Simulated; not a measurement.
## Bands of ZrNi

```
Zr Ni
1.0
     1.63400   -4.96850    0.00000
     1.63400    4.96850    0.00000
     0.00000    0.00000    4.10100
Zr Ni
2 2
Cartesian
  1.6340 -1.3822 1.0252
  1.6340 1.3822 3.0758
  1.6340 -4.1566 1.0252
  1.6340 4.1566 3.0758
```

Atoms are numbered in the order listed.

The cell is COD entry 2310219, as deposited and not checked against the literature; nothing was relaxed.

Method: DFT, PBE, all-electron LAPW, scalar-relativistic.

The runs use a Γ-centred 11×11×8 k mesh, Fermi–Dirac smearing of 0.05 eV, basis error target 1 meV/atom, spin-polarised from start moments Ni3 1.5, Ni4 1.5 μB (the moments died away, and the run ended non-magnetic).

Points in fractions of the reciprocal vectors of this cell: Γ (0, 0, 0), Y (-0.5, 0.5, 0), C0 (-0.277, 0.723, 0), Σ0 (0.277, 0.277, 0), Z (0, 0, 0.5), A0 (0.277, 0.277, 0.5), E0 (-0.277, 0.723, 0.5), T (-0.5, 0.5, 0.5). The path joins them by straight lines in the order Γ–Y–C0–Σ0–Γ–Z–A0–E0–T; legs that retrace an earlier one aren't tabulated. Energies are in eV from the Fermi level.

Question: Is there a gap?

Answer: none: bands cross the Fermi level, a metal.

Question: List the levels between -8 and 6 eV at the symmetry points.

Answer: 
Γ: -7.05, -4.12, -3.66, -3.40, -3.38, -2.74, -2.15, -2.13, -1.94, -1.82, -1.69, -1.53, 0.02, 0.38, 0.53, 1.04, 2.23, 2.39, 2.49, 3.28, 3.66, 4.03, 4.20
Y: -5.69, -4.91, -3.79, -3.32, -2.92, -2.85, -2.52, -2.49, -2.02, -1.84, -1.78, -1.72, -0.58, 0.32, 0.37, 1.28 (×2), 2.27, 2.50, 3.33, 4.09, 4.21
C0: -4.23, -3.43, -3.14, -2.90, -2.87, -2.73, -2.63, -2.49, -1.76, -1.64, -1.55, -1.44, -1.04, -0.97, 0.00, 0.45, 1.13, 2.31, 2.73, 2.78, 3.44, 4.78, 5.57
Σ0: -4.23, -3.43, -3.14, -2.90, -2.87, -2.73, -2.63, -2.49, -1.76, -1.64, -1.55, -1.44, -1.04, -0.97, 0.00, 0.45, 1.13, 2.31, 2.73, 2.78, 3.44, 4.78, 5.57
Z: -4.69 (×2), -3.43 (×2), -2.54 (×2), -2.26 (×2), -1.79 (×2), -1.69 (×2), -0.57 (×2), 0.56 (×2), 1.11 (×2), 2.29 (×2), 4.05 (×2)
A0: -4.12 (×2), -3.18 (×2), -2.50 (×2), -2.11 (×2), -1.89 (×2), -1.39 (×2), -0.60 (×2), 0.47 (×2), 0.96 (×2), 3.39 (×2), 4.51 (×2), 5.88 (×2)
E0: -4.12 (×2), -3.18 (×2), -2.50 (×2), -2.11 (×2), -1.89 (×2), -1.39 (×2), -0.60 (×2), 0.47 (×2), 0.96 (×2), 3.39 (×2), 4.51 (×2), 5.88 (×2)
T: -4.05 (×2), -3.27 (×2), -2.67 (×2), -2.42 (×2), -2.35 (×2), -1.75 (×2), -1.04 (×2), 0.86 (×2), 2.00 (×2), 2.25 (×2), 3.32 (×2), 4.69 (×2)

Cost: the run behind this (4 atoms in its input) took 4 min of wall time on one thread (processor not recorded). The program was a development build.
